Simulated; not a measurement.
## GdCo₂B₂, relaxation

Launch command:

```bash
dft run input.yaml --threads 2 --pin off --max-ram 4096MiB --backend cpu --events-out ev --progress --plain --runs-dir out
```

The input file (plane waves):

```yaml
crystal:
  lattice:
    - [-1.79147964, 1.79147964, 4.78329576]
    - [1.79147964, -1.79147964, 4.78329576]
    - [1.79147964, 1.79147964, -4.78329576]
  atoms:
    - { symbol: Gd, position: [0.0, 0.0, 0.0] }
    - { symbol: B, position: [0.375, 0.375, 0.0] }
    - { symbol: B, position: [0.625, 0.625, 0.0] }
    - { symbol: Co, position: [0.75, 0.25, 0.5] }
    - { symbol: Co, position: [0.25, 0.75, 0.5] }
kpoints:
  mp_grid: { grid: [7, 7, 7], shift: [0, 0, 0] }
magnetization:
  spin_polarized: true
scf:
  occupations: { method: fermi_dirac }
  lower_state_search: "off"
hamiltonian:
  pseudopotentials: { kind: paw }
  xc: pbe
basis:
  ecutwfc: 420
  fft_grid_basis: typed
relax:
  max_steps: 40
  cell: { p_target: 0.0 }
output:
  forces: true
  stress: true
  eigenvalues: true
  bader: true
  populations: true
  elf: true
  write_potential: true
  volumetric_format: npy
  dos:
    e_range: [-12, 8]
    de: 0.05
    projected: { site_lists: { B: [B], Co: [Co], Gd: [Gd] } }
checkpoint:
  read: saved_state
```

Origin of the cell: a database entry, scaled a little.

The smearing width isn't typed, so it takes its default of 0.1 eV.

The saved state is a converged single point of the same cell, with its larger moments on Gd1 up.

Steps («new basis» is an SCF on plane waves selected anew at the same cell):

| step | ΔF (meV/atom) | max force component (eV/Å) | P (GPa) | volume (Å³) | SCF iterations | step was |
| --- | --- | --- | --- | --- | --- | --- |
| 1 | 0.0 | 1.562 | -11.03 | 61.41 | 10 | accepted |
| 2 | -53.5 | 1.086 | -2.53 | 58.24 | 10 | accepted |
| 3 | -83.6 | 0.687 | 0.45 | 58.05 | 10 | accepted |
| 4 | -113.3 | 0.438 | 3.71 | 59.67 | 11 | accepted |
| 5 | -119.7 | 0.040 | 0.10 | 60.44 | 9 | accepted |
| 6 | -119.8 | 0.002 | 0.08 | 60.59 | 6 | accepted |
| 7 | -119.8 | 0.001 | 0.00 | 60.63 | 6 | accepted |
| 8 | -119.7 | 0.001 | 0.00 | 60.63 | 8 | new basis |

Step 1, with forces in eV/Å:

```xyz
5
Lattice="-1.791 1.791 4.783 1.791 -1.791 4.783 1.791 1.791 -4.783" Properties=species:S:1:pos:R:3:forces:R:3 pbc="T T T" step=1
Gd    0.000    0.000    0.000    0.000    0.000    0.000
B     0.000    0.000    3.587    0.000    0.000   -1.562
B     0.000    0.000    5.979    0.000    0.000    1.562
Co    0.000    1.791    2.392    0.000    0.000    0.000
Co    1.791    0.000    2.392    0.000    0.000    0.000
```

Step 2, with forces in eV/Å:

```xyz
5
Lattice="-1.789 1.789 4.550 1.789 -1.789 4.550 1.789 1.789 -4.550" Properties=species:S:1:pos:R:3:forces:R:3 pbc="T T T" step=2
Gd    0.000    0.000    0.000    0.000    0.000    0.000
B     0.000    0.000    3.377    0.000    0.000   -1.086
B     0.000    0.000    5.723    0.000    0.000    1.086
Co    0.000    1.789    2.275    0.000    0.000    0.000
Co    1.789    0.000    2.275    0.000    0.000    0.000
```

Step 3, with forces in eV/Å:

```xyz
5
Lattice="-1.790 1.790 4.527 1.790 -1.790 4.527 1.790 1.790 -4.527" Properties=species:S:1:pos:R:3:forces:R:3 pbc="T T T" step=3
Gd    0.000    0.000    0.000    0.000    0.000    0.000
B     0.000    0.000    3.274    0.000    0.000   -0.687
B     0.000    0.000    5.779    0.000    0.000    0.687
Co    0.000    1.790    2.263    0.000    0.000    0.000
Co    1.790    0.000    2.263    0.000    0.000    0.000
```

Step 4, with forces in eV/Å:

```xyz
5
Lattice="-1.781 1.781 4.706 1.781 -1.781 4.706 1.781 1.781 -4.706" Properties=species:S:1:pos:R:3:forces:R:3 pbc="T T T" step=4
Gd    0.000    0.000    0.000    0.000    0.000    0.000
B     0.000    0.000    3.213    0.000    0.000    0.438
B     0.000    0.000    6.198    0.000    0.000   -0.438
Co    0.000    1.781    2.353    0.000    0.000    0.000
Co    1.781    0.000    2.353    0.000    0.000    0.000
```

Step 5, with forces in eV/Å:

```xyz
5
Lattice="-1.778 1.778 4.780 1.778 -1.778 4.780 1.778 1.778 -4.780" Properties=species:S:1:pos:R:3:forces:R:3 pbc="T T T" step=5
Gd    0.000    0.000    0.000    0.000    0.000    0.000
B     0.000    0.000    3.303    0.000    0.000   -0.040
B     0.000    0.000    6.257    0.000    0.000    0.040
Co    0.000    1.778    2.390    0.000    0.000    0.000
Co    1.778    0.000    2.390    0.000    0.000    0.000
```

Step 8, with forces in eV/Å:

```xyz
5
Lattice="-1.777 1.777 4.800 1.777 -1.777 4.800 1.777 1.777 -4.800" Properties=species:S:1:pos:R:3:forces:R:3 pbc="T T T" step=8
Gd    0.000    0.000    0.000    0.000    0.000    0.000
B     0.000    0.000    3.309    0.000    0.000    0.001
B     0.000    0.000    6.291    0.000    0.000   -0.001
Co    0.000    1.777    2.400    0.000    0.000    0.000
Co    1.777    0.000    2.400    0.000    0.000    0.000
```

| Quantity | Value |
| --- | --- |
| Free energy lowered by | 119.7 meV/atom |
| Volume change | -1.27 % |
| Final pressure | 0.00 GPa |
| Relaxation steps listed | 8 |
| Formation energy (elements under the same functional, gases as molecules, uncorrected) | -0.547 eV/atom |
| Gap on the mesh | none (metal) |
| Site moments at the end (small spheres, which read low) | Gd1 +7.0 μB |
| Total moment | 7.03 μB |

Caveats: f shells without a U or exact exchange are poorly placed; no spin-orbit coupling, though heavy elements are present; the k mesh is coarse if the cell is a metal; the magnetic state was chosen at the start cell and may not be the lowest after relaxing; the relaxation held the start's symmetry, so the end may be a saddle point.

It ran for 95 s of wall time on 2 CPU thread(s) of a shared host, from a saved density.
